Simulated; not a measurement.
**ThCl$_{4}$, a database entry at a rescaled volume**

```yaml
crystal:
  lattice:
    - [-4.25350, 4.25350, 3.74174]
    - [4.25350, -4.25350, 3.74174]
    - [4.25350, 4.25350, -3.74174]
  atoms:
    - { symbol: Cl, position: [0.36250, 0.79920, 0.56330] }
    - { symbol: Cl, position: [0.79920, 0.73590, 0.43670] }
    - { symbol: Cl, position: [0.73590, 0.79920, 0.93670] }
    - { symbol: Cl, position: [0.79920, 0.36250, 0.06330] }
    - { symbol: Cl, position: [0.63750, 0.20080, 0.43670] }
    - { symbol: Cl, position: [0.20080, 0.63750, 0.93670] }
    - { symbol: Cl, position: [0.26410, 0.20080, 0.06330] }
    - { symbol: Cl, position: [0.20080, 0.26410, 0.56330] }
    - { symbol: Th, position: [0.87500, 0.12500, 0.75000] }
    - { symbol: Th, position: [0.12500, 0.87500, 0.25000] }
```

Level: PBE, no spin polarisation; 420 eV; 6×6×6 Γ-centred mesh; fermi-dirac occupations (width 0.1 eV); the program, fixed geometry.

Question: Are the atoms at rest?

Answer: Nearly at rest: the largest force is 0.009 eV/Å.

Question: What does the stress say?

Answer: The pressure is 1.5 GPa (compression positive), so with the atoms held at these fractions the cell would first expand.

Question: Describe some of the short contacts.

Answer: Cl–Th at 2.72 Å: least valence density 0.41 e/Å³ and ELF 0.29 there. Cl–Cl at 3.18 Å: least valence density 0.10 e/Å³ and ELF 0.06 there, a closed-shell (ionic or weak) contact. These are pseudo-fields; inside the PAW spheres they differ from the all-electron ones.

Question: What is the formation energy?

Answer: -2.21 eV an atom against the elements' usual phases (free molecules for gases, crystals otherwise, with no correction for O₂ or N₂), so it is bound against them; other compounds may still compete. Relaxing would lower it.

Question: What is the band gap?

Answer: The gap is 3.68 eV, indirect (the least direct gap found is 3.70 eV).

Question: How is the charge shared?

Answer: Bader charges in e: Th +2.53, Cl -0.63. In the mean Th gives up most and Cl takes most.

Origin: a database entry at a rescaled volume. Caveats: no spin-orbit coupling, which can shift this gap by tenths of an eV.

It took 89 s on 1 thread of Intel(R) Xeon(R) Platinum 8375C CPU @ 2.90GHz (Ice Lake), with other jobs on the host, peak memory 0.93 GiB, starting from a saved density. The time holds forces, stress, Bader, DOS, bands, ELF.
